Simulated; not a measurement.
All numbers below come from DFT, PBE, PAW with the program's default frozen-core files, scalar-relativistic.

Fixed geometries (conventional cell, sites, source; prototypes and MP cells may be hypothetical) and settings:

ZrO2: P4_2/nmc, a = 3.60 Å, b = 3.60 Å, c = 5.18 Å, α = 90.00°, β = 90.00°, γ = 90.00°; Zr 2a (0.000 0.000 0.000), O 4d (0.000 0.500 0.203); COD 2300612, reported; 7×7×5 k mesh, smearing 0.01 eV, no spin
ZrS: Fm-3m, a = 5.25 Å, b = 5.25 Å, c = 5.25 Å, α = 90.00°, β = 90.00°, γ = 90.00°; Zr 4a (0.000 0.000 0.000), S 4b (0.500 0.000 0.000); COD 9008781, reported, may be off; 9×9×9 k mesh, smearing 0.03 eV, no spin
ZrN: Fm-3m, a = 4.57 Å, b = 4.57 Å, c = 4.57 Å, α = 90.00°, β = 90.00°, γ = 90.00°; Zr 4a (0.000 0.000 0.000), N 4b (0.500 0.000 0.000); COD 4303945, reported; 9×9×9 k mesh, smearing 0.01 eV, no spin
ZrC: Fm-3m, a = 4.70 Å, b = 4.70 Å, c = 4.70 Å, α = 90.00°, β = 90.00°, γ = 90.00°; Zr 4b (0.500 0.000 0.000), C 4a (0.000 0.000 0.000); COD 1562921, measured; 15×15×15 k mesh, smearing 0.05 eV, no spin
ZrO: Fm-3m, a = 4.62 Å, b = 4.62 Å, c = 4.62 Å, α = 90.00°, β = 90.00°, γ = 90.00°; Zr 4a (0.000 0.000 0.000), O 4b (0.500 0.000 0.000); COD 9008779, reported; 10×10×10 k mesh, smearing 0.02 eV, no spin
ZrSi: Fm-3m, a = 5.40 Å, b = 5.40 Å, c = 5.40 Å, α = 90.00°, β = 90.00°, γ = 90.00°; Zr 4a (0.000 0.000 0.000), Si 4b (0.500 0.000 0.000); rocksalt type, relaxed by us; 11×11×11 k mesh, smearing 0.03 eV, no spin
ZrGa2: Cmmm, a = 3.99 Å, b = 12.89 Å, c = 4.12 Å, α = 90.00°, β = 90.00°, γ = 90.00°; Zr 4i (0.500 0.851 0.000), Ga 2a (0.000 0.000 0.000), Ga 4j (0.500 0.676 0.500), Ga 2c (0.500 0.000 0.500); COD 1522709, reported; 9×9×8 k mesh, smearing 0.03 eV, no spin

Semilocal functionals give too small gaps and can close them; gaps under 0.4 eV may also close off the mesh.

The table gives the Bader charge on Zr.

```
       compound   charge      gap
ZrO2 (P4_2/nmc)        ?  4.02 eV
    ZrS (Fm-3m)  +1.59 e     none
    ZrN (Fm-3m)  +1.89 e     none
    ZrC (Fm-3m)  +1.89 e     none
    ZrO (Fm-3m)  +1.55 e     none
   ZrSi (Fm-3m)  +1.36 e     none
   ZrGa2 (Cmmm)        ?     none
```

(1) Give the missing entry: row "ZrO2 (P4_2/nmc)", column "charge".

(2) What belongs in the row "ZrGa2 (Cmmm)", column "charge"?

## Answers

(1) +2.61 e.

(2) +1.11 e.

Run times: 7 timed runs behind this (inputs of 2 to 6 atoms) took 10 to 89 s of wall time each (median 11 s), on 1 to 2 threads of Arm Neoverse V2 (where recorded). Some hosts were shared, so the times are rough. The program was a development build.
